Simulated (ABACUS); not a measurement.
Runs of ABACUS 3.10.1 on YSe. Symmetry: Fm-3m, No. 225, cubic system. The conventional cell has a = 5.703 Å, b = 5.703 Å, c = 5.703 Å, α = 90.00°, β = 90.00°, γ = 90.00°. Y (site symmetry m-3m) is surrounded by 6 Se at 2.85 Å. Se (site symmetry m-3m) is surrounded by 6 Y at 2.85 Å. 

```tsv
task	potentials or basis	cell	gap on the mesh (eV)	pressure (GPa)	V0 of scaled cells (Å³/atom)	B0 (GPa)
single point	PseudoDojo NC SR 0.4.1 PBE standard, DZP LCAO (the cutoffs set its grid)	atoms moved at random, drawn with an rms of 0.05 Å	none	3.6	-	-
single point	PseudoDojo NC SR 0.4.1 PBE standard, DZP LCAO (the cutoffs set its grid)	as given	none	3.4	-	-
single point	PseudoDojo NC SR 0.4.1 PBE standard, TZDP LCAO (the cutoffs set its grid)	as given	none	3.3	-	-
equation of state	PseudoDojo NC SR 0.4.1 PBE standard, DZP LCAO (the cutoffs set its grid)	as given	-	-	24.13	79
equation of state	PseudoDojo NC SR 0.4.1 PBE standard, TZDP LCAO (the cutoffs set its grid)	as given	-	-	(a)	(b)
```

Alike in all rows: level PBE; no spin polarisation; k mesh 8 × 8 × 8; cutoff (eV) 1361; smearing fermi-dirac 0.05 eV.

Problem. Estimate the missing entries.

Solution. (a) 24.10; (b) 78.

Caveats: the atomic orbitals were generated for these runs and aren't a published set; the basis of atomic orbitals isn't converged, which shifts pressures, moduli and gaps.

A k mesh can miss the band edges, and the runs leave out spin-orbit coupling on Se, Y.

A gap of «none» marks a metal or a gap under the smearing width.

Wall time of the runs with 2 atoms in the input: PBE single point (3 runs), 5.9 to 11 s each; PBE equation of state (2 runs), 41 to 74 s each. They ran on 4 MPI ranks of AMD EPYC 7B13 (Zen 3). Launch command: `OMP_NUM_THREADS=1 mpirun -np 4 abacus > log`. This isn't a like-for-like benchmark. The hosts were shared, so the times are rough.
